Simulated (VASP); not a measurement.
A calculation with VASP 6.6.1 of Cu3Sn (native input, structure from a POSCAR):

File INCAR:

```
PREC = Accurate
ENCUT = 500
EDIFF = 1E-6
ISMEAR = 0
SIGMA = 0.1
LREAL = F
LASPH = T
NELM = 100
ALGO = Normal
ISIF = 2
LWAVE = F
LCHARG = F
GGA = PE
NBANDS = 26
```

Contents of KPOINTS:

```
Automatic mesh
0
Gamma
  8 8 8
```

Contents of POSCAR:

```
Cu3Sn
1.0
    0.0000000000      3.0830250000      3.0830250000
    3.0830250000      0.0000000000      3.0830250000
    3.0830250000      3.0830250000      0.0000000000
Sn Cu
1 3
Cartesian
    0.0000000000      0.0000000000      0.0000000000
    1.5415125000      1.5415125000      1.5415125000
    4.6245375000      4.6245375000      4.6245375000
    3.0830250000      3.0830250000      3.0830250000
```

Potentials or basis: VASP PAW PBE potentials, release 64 (Sn, Cu).

Launch:

```sh
$ cat potpaw_PBE.64/Sn/POTCAR potpaw_PBE.64/Cu/POTCAR > POTCAR
$ mpirun -np 1 vasp_std > vasp.out
```

The cell comes from a database or a generator and needn't be the stable form of this composition.

Q: Write the same calculation in another form: ASE script, structure typed inline.

A: As run:

The input run.py:

```python
from ase import Atoms
from ase.calculators.vasp import Vasp
from ase.dft.bandgap import bandgap

atoms = Atoms(
    ['Sn', 'Cu', 'Cu', 'Cu'],
    cell=[[0.0, 3.083025, 3.083025], [3.083025, 0.0, 3.083025], [3.083025, 3.083025, 0.0]],
    scaled_positions=[[0.0, 0.0, 0.0], [0.25, 0.25, 0.25], [0.75, 0.75, 0.75], [0.5, 0.5, 0.5]],
    pbc=True,
)
calc = Vasp(
    directory='calc',
    xc='pbe',
    pp='PBE',
    setups='minimal',
    prec='Accurate',
    encut=500,
    ediff=1e-06,
    ismear=0,
    sigma=0.1,
    lreal=False,
    lasph=True,
    nelm=100,
    algo='Normal',
    isif=2,
    lwave=False,
    lcharg=False,
    kpts=[8, 8, 8],
    gamma=True,
)
atoms.calc = calc

print('energy (eV):', atoms.get_potential_energy())
print('free energy (eV):', atoms.get_potential_energy(force_consistent=True))
print('forces (eV/A):')
print(atoms.get_forces())
print('stress (eV/A^3, Voigt):', atoms.get_stress())
print('Fermi level (eV):', calc.get_fermi_level())
gap, top, bottom = bandgap(calc)
print('band gap (eV):', gap, 'from (spin, k, band)', top, 'to', bottom)
```

Potentials or basis: VASP PAW PBE potentials, release 64 (Sn, Cu).

Command:

```sh
$ python run.py
```

Both were run:

|  | native input, structure from a POSCAR | ASE script, structure typed inline |
| --- | --- | --- |
| Pressure | 0.3 GPa | 0.4 GPa |
| Band gap on the k mesh | none (metal or under the smearing width) | none (metal or under the smearing width) |

Keys that steer only the numerical path or the files written may differ.

Run times: of two timed runs behind this (PBE single point; inputs of 4 atoms), the shorter took 33 s of wall time and the longer 41 s, on one MPI rank of Intel Xeon Platinum 8375C (Ice Lake). The hosts were shared, so the times are rough.
